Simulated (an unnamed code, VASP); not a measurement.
## Cross-check of Sn23GeO48 (Ge_Sn) between VASP and the unnamed code

Wanted: the spread between two codes on one cell, functional and k mesh. Of the first pair: The structure shown is the start of the unnamed-code relaxation below; VASP solves that cell, so the two are compared at the walk's first step.

Program: the unnamed code. Level of theory: plane waves, with VASP 6.6.1 beside it; r2SCAN. Results are calculated unless marked as measured.

## (1) The starting structure

The cell holds 72 atoms: 23 Sn, 48 O and 1 Ge. Cell: a = 9.516 Å, b = 9.516 Å, c = 9.602 Å, α = 90.0°, β = 90.0°, γ = 90.0°. It derives from SnO2 (SnO2 (P4_2/mnm)). Nearest the centre at fractional (0.500, 0.500, 0.667): Ge72 at 0.05 Å, O45 at 2.03 Å, O70 at 2.04 Å, O35 at 2.07 Å, O56 at 2.08 Å, O41 at 2.10 Å, O52 at 2.11 Å, Sn20 at 3.18 Å. The cell carries charge +1.

As a file:

```xyz
72
Lattice="9.5155 0.0000 0.0000 0.0000 9.5155 0.0000 0.0000 0.0000 9.6020" Properties=species:S:1:pos:R:3 pbc="T T T"
Sn    2.3749    2.3299    1.5909
Sn    0.0063    0.0485    9.5916
Sn    2.4040    2.3838    4.7580
Sn    0.0020    9.4768    3.1691
Sn    2.4137    2.3540    8.0276
Sn    0.0322    9.4927    6.4321
Sn    2.3358    7.1458    1.6240
Sn    9.4900    4.7738    9.5621
Sn    2.3485    7.1369    4.8408
Sn    9.4886    4.7201    3.1817
Sn    2.4128    7.1702    7.9869
Sn    0.0106    4.7519    6.3529
Sn    7.1393    2.4194    1.6295
Sn    4.7104    9.5152    9.5861
Sn    7.0902    2.3954    4.8097
Sn    4.7989    0.0008    3.2290
Sn    7.1226    2.3434    7.9694
Sn    4.7887    9.4910    6.4321
Sn    7.1283    7.1519    1.6472
Sn    4.7151    4.7700    9.5789
Sn    7.1171    7.1595    4.8409
Sn    4.7362    4.8028    3.1987
Sn    7.1207    7.1052    8.0371
O     0.9410    3.8440    1.6461
O     3.8460    0.9713    1.6081
O     1.4687    1.5031    0.0084
O     3.3509    3.3133    9.6003
O     0.8820    3.8563    4.8189
O     3.8415    0.8846    4.7701
O     1.4836    1.4254    3.1724
O     3.3280    3.3248    3.2370
O     0.9310    3.8208    8.0492
O     3.8514    0.8807    7.9816
O     1.4641    1.4081    6.4143
O     3.2931    3.2971    6.4503
O     0.9165    8.6282    1.5663
O     3.8732    5.7126    1.6029
O     1.4599    6.1980    9.5547
O     3.2574    8.0812    0.0065
O     0.9319    8.6221    4.8402
O     3.8332    5.6756    4.7513
O     1.4322    6.2010    3.2431
O     3.2871    8.0625    3.1531
O     0.9615    8.5625    7.9892
O     3.8357    5.6350    7.9822
O     1.4709    6.1918    6.4438
O     3.2846    8.1019    6.3807
O     5.6644    3.8816    1.6022
O     8.5712    0.9395    1.6427
O     6.2617    1.4428    9.6015
O     8.0104    3.3088    0.0022
O     5.6870    3.8081    4.7589
O     8.6396    0.9094    4.8089
O     6.2384    1.4242    3.1709
O     8.1022    3.3285    3.2047
O     5.6905    3.7874    7.9878
O     8.5680    0.9668    8.0067
O     6.2583    1.4349    6.3943
O     8.0336    3.3158    6.3611
O     5.6866    8.5434    1.6096
O     8.5570    5.7025    1.6286
O     6.2203    6.1696    9.5789
O     8.0164    8.0355    9.5987
O     5.6756    8.6032    4.7525
O     8.6019    5.6932    4.7535
O     6.2525    6.2175    3.2315
O     8.0693    8.0759    3.2471
O     5.7176    8.6199    7.9818
O     8.5671    5.7181    7.9794
O     6.1674    6.2324    6.3958
O     8.0995    8.0294    6.4015
Ge    4.7131    4.7646    6.3800
```

## (2) the unnamed code: relaxation, r2SCAN

The unnamed code runs on its PAW soft_1 files.

The two programs are compared at the cell with which this relaxation starts, whose forces are those of its first step.

input.yaml

```yaml
crystal:
  lattice:
    - [4.75775154, 0.0, 0.0]
    - [0.0, 4.75775154, 0.0]
    - [0.0, 0.0, 3.20068146]
  atoms:
    - { symbol: Sn, position: [0.5, 0.5, 0.5] }
    - { symbol: Sn, position: [0.0, 0.0, 0.0] }
    - { symbol: O, position: [0.19405723, 0.80594277, 0.5] }
    - { symbol: O, position: [0.80594277, 0.19405723, 0.5] }
    - { symbol: O, position: [0.30594277, 0.30594277, 0.0] }
    - { symbol: O, position: [0.69405723, 0.69405723, 0.0] }
  supercell: [2, 2, 3]
  defects: [{ substitution: { at: 67, symbol: Ge } }]
total_charge: 1
basis:
  ecutwfc: 500
  xc_grid: 2
hamiltonian:
  xc: r2scan
  pseudopotentials: { kind: paw, paw: { folder: soft_1 } }
kpoints:
  mp_grid: { grid: [1, 1, 1], shift: [0.25, 0.25, 0.25] }
magnetization:
  spin_polarized: true
  initial_magnetization: 1
  spin_locking: { lock_magnetization: hard }
scf:
  occupations: { method: fixed }
  max_iter: 60
output:
  forces: true
  charged_corrections: { epsilon: [4.6, 4.6, 4.91], static_epsilon: [13.48, 13.48, 10.42] }
relax:
  f_tol: 0.02
  max_steps: 80
  random_displacement: { amplitude: 0.05, seed: 9051 }
checkpoint:
  write: "../qp1_M1.relax.run"
  compress: false
  write_wavefunctions: true
  write_every: 100000
```

Command:

```sh
$ dft run input.yaml --threads 4 --pin off --max-ram 15073MiB --backend cpu --events-out ev --progress --plain --runs-dir out
```

Numbers of over 12 decimals in the logs are rounded to 6 here.

The program printed:

```text
Warning: This run holds its total moment fixed (magnetization.spin_locking.lock_magnetization: hard) and mixes its density by anderson or broyden (scf.mixing.algorithm, typed or taken by auto). Slabs with a fixed moment have converged under broyden above another state at the same moment, at the default mixing steps and at smaller ones, and under scf.lower_state_search: standard, light or off a state that such a mixer [...]
Engine: dft, aarch64-unknown-linux-gnu
Pseudopotentials: kind: paw
Pseudopotential: Sn, paw, valence charge 14, recommended cutoff 500 eV (meta_gga), soft_1/Sn.paw
Pseudopotential: O, paw, valence charge 6, recommended cutoff 500 eV (meta_gga), soft_1/O.paw
Pseudopotential: Ge, paw, valence charge 14, recommended cutoff 500 eV (meta_gga), soft_1/Ge.paw
Functional definition: r2SCAN
  parameter k0 = 0.174
  parameter k1 = 0.065
  parameter a1 = 4.9479
  exchange = r2scan_x(k0 = k0, k1 = k1, a1 = a1)
  correlation = r2scan_c
Crystal: 72 atoms, lattice volume = 869.415 Å³
Basis set: ecut = 500 eV, 22119 PW (Γ), exchange–correlation on 144×144×144 points (8 copies of the dense FFT grid, shifted against one another)
Bands: 384, of which v1, the nominal top of the filled ones, is band 312 counted from 1 (311 counted from 0)
Symmetry: 1 space group operations
k-points: 1
Non-local potential: Sn, projectors of the file, l = 0: 2, l = 1: 2, l = 2: 2, l = 3: 1
Non-local potential: O, projectors of the file, l = 0: 2, l = 1: 2, l = 2: 1
Non-local potential: Ge, projectors of the file, l = 0: 2, l = 1: 2, l = 2: 3, l = 3: 1
PAW form: soft (Blöchl's): semilocal exchange-correlation on the pseudo side does not see the compensation charge
PAW frozen core: Sn, regenerated for the run's functional (the file was generated under x = pbe(κ = 0.804, μ = 0.219515), c = pbe(β = 0.066725))
PAW frozen core: O, regenerated for the run's functional (the file was generated under x = pbe(κ = 0.804, μ = 0.219515), c = pbe(β = 0.066725))
PAW frozen core: Ge, regenerated for the run's functional (the file was generated under x = pbe(κ = 0.804, μ = 0.219515), c = pbe(β = 0.066725))
PAW one-centre angular grid: Sn, 590 points (default); XC on 160 Gauss nodes
PAW one-centre angular grid: O, 302 points (default); XC on 160 Gauss nodes
PAW one-centre angular grid: Ge, 590 points (default); XC on 160 Gauss nodes
Initial density: superposition of atomic densities (chi_scale 0.1, normalization cell, long waves kept (reshape's long-wave potential 0.08 eV rms))
Starting moments: Σ|m| = 1 μB on 72 of 72 sites
Initial wavefunctions: pseudopotential atomic-orbital guess
Functional: x = r2scan, c = r2scan; τ floored in thin density (d = 2e-4 eV/Å³)
SCF iter   1: F=—  HF=-170504.933577 eV  |F-HF|=—  |Δ(HF+E_count)|=         —  Δρ=4.31e-2 (↑4.30e-2 ↓4.31e-2)  dr2=5.13e1  dr2_τ=1.50e0  dr2_m=1.40e-1  M=1.000 μB ∫|m|=1.065 μB  β_m=1.20  ethr=3.10e-3  ⟨swp⟩=4.0  Hψ=2868  notcnv=0  defer=140
preconditioner: auto → Resta (q_TF=auto, 2.581 Å⁻¹)  ε∞=3.2  [insulator: Δε(μ)=0.234 eV  Ē_g=21.089 eV  n_scr=250 (ndim 8)  ℏωp=31.4 eV  f_vac=0.000  ε∞_Penn≈3.2]
spin=Collinear: Resta preconditioning applied to the charge; magnetization (m = ρ↑ − ρ↓) channel mixes plain (no charge-response kernel on spin).
SCF iter   2: F=—  HF=-170500.130867 eV  |F-HF|=—  |Δ(HF+E_count)|=    4.80e0  Δρ=2.79e-2 (↑2.77e-2 ↓2.79e-2)  dr2=1.86e1  dr2_τ=1.42e-1  dr2_m=9.03e-2  M=1.000 μB ∫|m|=1.194 μB  β_m=1.20  ethr=3.10e-3  ⟨swp⟩=3.0  Hψ=1452  notcnv=0  defer=138  κ⁻¹=1.0e0(r=1)
SCF iter   3: F=—  HF=-170500.142793 eV  |F-HF|=—  |Δ(HF+E_count)|=   1.19e-2  Δρ=1.51e-2 (↑1.51e-2 ↓1.50e-2)  dr2=4.23e0  dr2_τ=5.44e-2  dr2_m=3.79e-2  M=1.000 μB ∫|m|=1.210 μB  β_m=1.20  ethr=2.98e-3  ⟨swp⟩=3.0  Hψ=1252  notcnv=0  defer=140  κ⁻¹=1.5e-1(r=2)
SCF iter   4: F=—  HF=-170500.475673 eV  |F-HF|=—  |Δ(HF+E_count)|=   3.33e-1  Δρ=7.62e-3 (↑7.46e-3 ↓7.62e-3)  dr2=9.00e-1  dr2_τ=2.10e-2  dr2_m=5.42e-3  M=1.000 μB ∫|m|=1.205 μB  β_m=1.20  ethr=6.79e-4  ⟨swp⟩=3.0  Hψ=1449  notcnv=0  defer=141  κ⁻¹=2.3e-2(r=3)
SCF iter   5: F=—  HF=-170500.554096 eV  |F-HF|=—  |Δ(HF+E_count)|=   7.84e-2  Δρ=3.66e-3 (↑3.11e-3 ↓3.66e-3)  dr2=1.84e-1  dr2_τ=6.94e-3  dr2_m=1.09e-2  M=1.000 μB ∫|m|=1.219 μB  β_m=1.20  ethr=1.44e-4  ⟨swp⟩=2.0  Hψ=821  notcnv=0  defer=141  κ⁻¹=1.5e-2(r=4)
[...]
--- Relaxed structure (5 steps of the walk, 5 accepted, 0 SCFs on fresh bases) ---
  F+E_penalty+E_count = -170503.00237617 eV   max|allowed force component| = 1.758e-2 eV/Å
  atoms:
    - { symbol: Sn, position: [0.249441, 0.249398, 0.166597] }
    - { symbol: Sn, position: [4.3419068612694226e-5, 2.2915473404131126e-5, -0.000698478] }
    - { symbol: O, position: [0.095922, 0.402023, 0.166562] }
    - { symbol: O, position: [0.402025, 0.095849, 0.166572] }
    - { symbol: O, position: [0.153709, 0.153694, -0.00140723] }
    - { symbol: O, position: [0.348051, 0.347987, 8.480434565311341e-5] }
    - { symbol: Sn, position: [0.253082, 0.252986, 0.500810] }
    - { symbol: Sn, position: [4.6638468206800414e-5, 6.217400684279053e-5, 0.333864] }
    - { symbol: O, position: [0.098350, 0.403953, 0.500297] }
    - { symbol: O, position: [0.403966, 0.098222, 0.500298] }
    - { symbol: O, position: [0.153695, 0.153719, 0.334610] }
    - { symbol: O, position: [0.348047, 0.347932, 0.333051] }
    - { symbol: Sn, position: [0.253023, 0.252968, 0.832379] }
    - { symbol: Sn, position: [4.14264378576323e-5, 3.666646661262933e-5, 0.666576] }
    - { symbol: O, position: [0.098366, 0.403957, 0.832919] }
    - { symbol: O, position: [0.403982, 0.098295, 0.832904] }
    - { symbol: O, position: [0.155854, 0.155819, 0.666583] }
    - { symbol: O, position: [0.355647, 0.355573, 0.666656] }
    - { symbol: Sn, position: [0.250948, 0.749175, 0.166583] }
    - { symbol: Sn, position: [4.21299600286947e-5, 0.500076, -0.000337497] }
    - { symbol: O, position: [0.097550, 0.902552, 0.166577] }
    - { symbol: O, position: [0.403796, 0.596271, 0.166603] }
    - { symbol: O, position: [0.155868, 0.650801, -0.00135602] }
    - { symbol: O, position: [0.349374, 0.844133, -0.0013989] }
    - { symbol: Sn, position: [0.251806, 0.748299, 0.501450] }
    - { symbol: Sn, position: [8.360909445617733e-5, 0.499978, 0.333519] }
    - { symbol: O, position: [0.097512, 0.902530, 0.500450] }
    - { symbol: O, position: [0.407110, 0.592808, 0.512795] }
    - { symbol: O, position: [0.155914, 0.650756, 0.334544] }
    - { symbol: O, position: [0.349307, 0.844196, 0.334519] }
    - { symbol: Sn, position: [0.251782, 0.748287, 0.831719] }
    - { symbol: Sn, position: [8.212153978560218e-5, 0.500007, 0.666587] }
    - { symbol: O, position: [0.097554, 0.902583, 0.832708] }
    - { symbol: O, position: [0.407298, 0.592955, 0.820429] }
    - { symbol: O, position: [0.150902, 0.654264, 0.666601] }
    - { symbol: O, position: [0.345884, 0.849129, 0.666595] }
    - { symbol: Sn, position: [0.749160, 0.250937, 0.166579] }
    - { symbol: Sn, position: [0.500091, 2.405725152251548e-5, -0.000334181] }
[...]
- { symbol: Sn, position: [0.748283, 0.251797, 0.501454] }
    - { symbol: Sn, position: [0.500044, 3.170555867785076e-5, 0.333523] }
[...]
- { symbol: Sn, position: [0.748306, 0.251768, 0.831729] }
    - { symbol: Sn, position: [0.500092, -2.2683442825417407e-7, 0.666603] }
[...]
- { symbol: Sn, position: [0.750666, 0.750631, 0.166583] }
    - { symbol: Sn, position: [0.500079, 0.500056, -0.00373882] }
[...]
- { symbol: Sn, position: [0.747122, 0.747060, 0.500793] }
    - { symbol: Sn, position: [0.500002, 0.500020, 0.336968] }
    - { symbol: O, position: [0.596137, 0.901720, 0.500258] }
    - { symbol: O, position: [0.901758, 0.596067, 0.500268] }
    - { symbol: O, position: [0.652087, 0.652056, 0.333100] }
    - { symbol: O, position: [0.846403, 0.846374, 0.334569] }
    - { symbol: Sn, position: [0.747085, 0.747037, 0.832375] }
    - { symbol: Ge, position: [0.500060, 0.500053, 0.666660] }
    - { symbol: O, position: [0.596211, 0.901812, 0.832916] }
    - { symbol: O, position: [0.901787, 0.596094, 0.832880] }
    - { symbol: O, position: [0.644477, 0.644493, 0.666555] }
    - { symbol: O, position: [0.844264, 0.844230, 0.666583] }
```

Elapsed: 6.1 min, on 4 threads of Arm Neoverse V1, shared host; peak memory 4.9 GiB.

## (3) VASP: single point, r2SCAN, start cell, pair 1

The same cell, functional and mesh now go to VASP, with its own data sets.

Lines of VASP's logs that name or quote its potential files are left out.

INCAR

```
SYSTEM = Sn23GeO48
PREC = Accurate
ENCUT = 580
EDIFF = 1E-06
NELM = 200
ISMEAR = 0
SIGMA = 0.01
LREAL = Auto
ALGO = Normal
METAGGA = R2SCAN
LASPH = .TRUE.
NELECT = 623
NBANDS = 368
ISPIN = 2
MAGMOM = -0 -0 -0 -0 -0 -0 -0 -0 -0 -0 -0 -0 -0 -0 -0 -0 -0 -0 -0 -0 -0 -0 -0 0.01 0.01 0.02 0.01 0.02 0.02 0.01 0.01 0.02 0.02 0.02 0.06 0.01 0.02 0.01 0.01 0.02 0.04 0.01 0.01 0.02 0.04 0.02 0.02 0.02 0.01 0.01 0.01 0.04 0.02 0.01 0.01 0.04 0.02 0.02 0.02 0.01 0.01 0.01 0.01 0.02 0.02 0.01 0.02 0.02 0.02 0.06 0.02 -0
LORBIT = 11
LWAVE = .FALSE.
LCHARG = .FALSE.
ISIF = 2
ISYM = 0
NUPDOWN = 1
GGA_COMPAT = .FALSE.
LMIXTAU = .TRUE.
NCORE = 2
```

POSCAR

```
Sn23GeO48
1.0
    9.5155030731      0.0000000000      0.0000000000
    0.0000000000      9.5155030731      0.0000000000
    0.0000000000      0.0000000000      9.6020443945
Sn O Ge
23 48 1
Direct
    0.2495789221      0.2448565233      0.1656864866
    0.0006574534      0.0050970505      0.9989149186
    0.2526350926      0.2505186517      0.4955243701
    0.0002122852      0.9959343190      0.3300412776
    0.2536564784      0.2473891272      0.8360336268
    0.0033837412      0.9976058018      0.6698669300
    0.2454745674      0.7509671265      0.1691333567
    0.9973211085      0.5016879258      0.9958443225
    0.2468104925      0.7500278173      0.5041380566
    0.9971683053      0.4960470260      0.3313597469
    0.2535666251      0.7535304171      0.8317896348
    0.0011117647      0.4993811639      0.6616144166
    0.7502765692      0.2542630675      0.1696985489
    0.4950200703      0.9999671063      0.9983389996
    0.7451244506      0.2517367691      0.5008991630
    0.5043277232      0.0000815511      0.3362854687
    0.7485250065      0.2462713723      0.8299679394
    0.5032499032      0.9974272511      0.6698671383
    0.7491295988      0.7516077652      0.1715485716
    0.4955200964      0.5012842688      0.9975944706
    0.7479438497      0.7524048855      0.5041573233
    0.4977357438      0.5047372654      0.3331287451
    0.7483228102      0.7466947302      0.8370243533
    0.0988920914      0.4039722304      0.1714333878
    0.4041873530      0.1020756331      0.1674717314
    0.1543488546      0.1579647433      0.0008748137
    0.3521482757      0.3481973548      0.9998175389
    0.0926913683      0.4052639120      0.5018652072
    0.4037077147      0.0929638710      0.4967818106
    0.1559190290      0.1497933414      0.3303899534
    0.3497425175      0.3494091668      0.3371170625
    0.0978418054      0.4015335785      0.8382765867
    0.4047487527      0.0925586375      0.8312378773
    0.1538669042      0.1479752557      0.6680137829
    0.3460772357      0.3464994940      0.6717609016
    0.0963185018      0.9067518484      0.1631191167
    0.4070384897      0.6003445069      0.1669377826
    0.1534203698      0.6513566285      0.9950648010
    0.3423249380      0.8492687079      0.0006777723
    0.0979371235      0.9061102638      0.5040778610
    0.4028387118      0.5964624210      0.4948247274
    0.1505072290      0.6516682252      0.3377474491
    0.3454515200      0.8473039143      0.3283737161
    0.1010480468      0.8998513199      0.8320337495
    0.4031011257      0.5921916011      0.8313031759
    0.1545843650      0.6507116810      0.6710877117
    0.3451877399      0.8514440001      0.6645123411
    0.5952791940      0.4079223106      0.1668596743
    0.9007603628      0.0987289892      0.1710797131
    0.6580502315      0.1516249839      0.9999428247
    0.8418250657      0.3477220253      0.0002273474
    0.5976592048      0.4002030130      0.4956184125
    0.9079513646      0.0955711950      0.5008208463
    0.6556036977      0.1496710147      0.3302326952
    0.8514757378      0.3497950633      0.3337542369
    0.5980240830      0.3980234120      0.8318847187
    0.9004295342      0.1015979915      0.8338484672
    0.6576972286      0.1507983329      0.6659282896
    0.8442658195      0.3484651284      0.6624723589
    0.5976124390      0.8978399707      0.1676264901
    0.8992708987      0.5992802436      0.1696144001
    0.6536967044      0.6483701337      0.9975902007
    0.8424583481      0.8444596085      0.9996512201
    0.5964593733      0.9041193024      0.4949500132
    0.9039846799      0.5983098273      0.4950508251
    0.6570849646      0.6534101195      0.3365439554
    0.8480213750      0.8487125628      0.3381668389
    0.6008729077      0.9058786418      0.8312594352
    0.9003350568      0.6009253485      0.8310144873
    0.6481461834      0.6549689441      0.6660908591
    0.8511934616      0.8438247498      0.6666783382
    0.4953057094      0.5007162484      0.6644372529
```

KPOINTS

```
Points of the shifted mesh
1
Reciprocal
 0.2500000000  0.2500000000  0.2500000000 1
```

Potentials, in the order of the species: Sn_d, O and Ge_d (PBE family, release 64).

Command:

```sh
$ mpirun -np 8 vasp_std
```

The program printed:

```text
[banner, memory and clock lines left out]
running    8 mpi-ranks, on    1 nodes
[...]
|                                                                             |
|               ----> ADVICE to this user running VASP <----                  |
|                                                                             |
|     You enforced a specific xc type in the INCAR file but a different       |
|     [... a line on the potential file left out ...]
|     I HOPE YOU KNOW WHAT YOU ARE DOING!                                     |
|                                                                             |

 LDA part: xc-table for (None), standard interpolation
 POSCAR, INCAR and KPOINTS ok, starting setup
[...]
entering main loop
       N       E                     dE             d eps       ncg     rms          rms(c)
DAV:   1     0.142780752030E+05    0.14278E+05   -0.25046E+05  1480   0.303E+03
DAV:   2     0.261444995095E+04   -0.11664E+05   -0.11111E+05  1472   0.942E+02
DAV:   3    -0.739344204049E+03   -0.33538E+04   -0.31802E+04  1512   0.374E+02
DAV:   4    -0.120237673071E+04   -0.46303E+03   -0.45084E+03  1704   0.146E+02
DAV:   5    -0.122778069588E+04   -0.25404E+02   -0.24990E+02  1752   0.337E+01BRMIX: very serious problems
 the old and the new charge density differ
 old charge density:   624.00000 new  623.00000
    0.530E+01
DAV:   6    -0.108824280983E+04    0.13954E+03   -0.17528E+02  2120   0.709E+01    0.236E+01
DAV:   7    -0.101068288085E+04    0.77560E+02   -0.41108E+01  2080   0.224E+01    0.116E+01
DAV:   8    -0.106879324795E+04   -0.58110E+02   -0.15074E+01  2024   0.157E+01    0.614E+00
DAV:   9    -0.100195474180E+04    0.66839E+02   -0.85412E+00  1824   0.831E+00    0.261E+00
[...]
DAV:  22    -0.100713401697E+04   -0.10673E-04   -0.82828E-06  1264   0.845E-03    0.113E-03
DAV:  23    -0.100713401895E+04   -0.19755E-05   -0.84333E-07   896   0.351E-03    0.758E-04
DAV:  24    -0.100713401838E+04    0.56786E-06   -0.26874E-07   864   0.242E-03
   1 F= -.10071340E+04 E0= -.10071340E+04  d E =-.371696E-69  mag=     1.0000
```

From OUTCAR (step 3):

```text
  FREE ENERGIE OF THE ION-ELECTRON SYSTEM (eV)
  ---------------------------------------------------
  free  energy   TOTEN  =     -1007.1340183774 eV

  energy  without entropy=    -1007.1340183774  energy(sigma->0) =    -1007.13401838

 magnetization (x)
# of ion       s       p       d       tot
------------------------------------------
    1       -0.001  -0.001  -0.001  -0.003
    2       -0.001  -0.001  -0.000  -0.002
    3       -0.001  -0.001  -0.001  -0.003
    4       -0.001  -0.002  -0.001  -0.004
    5       -0.001  -0.001  -0.001  -0.002
    6       -0.001  -0.002  -0.001  -0.004
    7       -0.001  -0.001  -0.001  -0.002
    8       -0.001  -0.002  -0.001  -0.003
    9       -0.001  -0.001  -0.001  -0.002
   10       -0.001  -0.002  -0.001  -0.003
   11       -0.000  -0.001  -0.000  -0.002
   12       -0.001  -0.002  -0.001  -0.004
   13       -0.001  -0.002  -0.001  -0.004
[...]
--------------------------------------------------
tot         -0.005   0.876  -0.015   0.855
```

The run ends at a pressure of -1.89 GPa, with forces up to 2.6 eV/Å.

(Continued in part 2 of 2.)

[Lines on the potential files, build, host, timing and source positions are cut from VASP's logs without a mark.]

[Logs are printed without paths, hosts, clocks, repeated set-up lines and the standing remarks that a program may print on its own settings, such as how far it seeks lower states.]

[Hosts, paths, dates, database ids (printed as entryN), source tags and the programs' standing remarks are cut or masked in the printed files.]

[VASP runs that did not converge can be left out without a line of their own.]
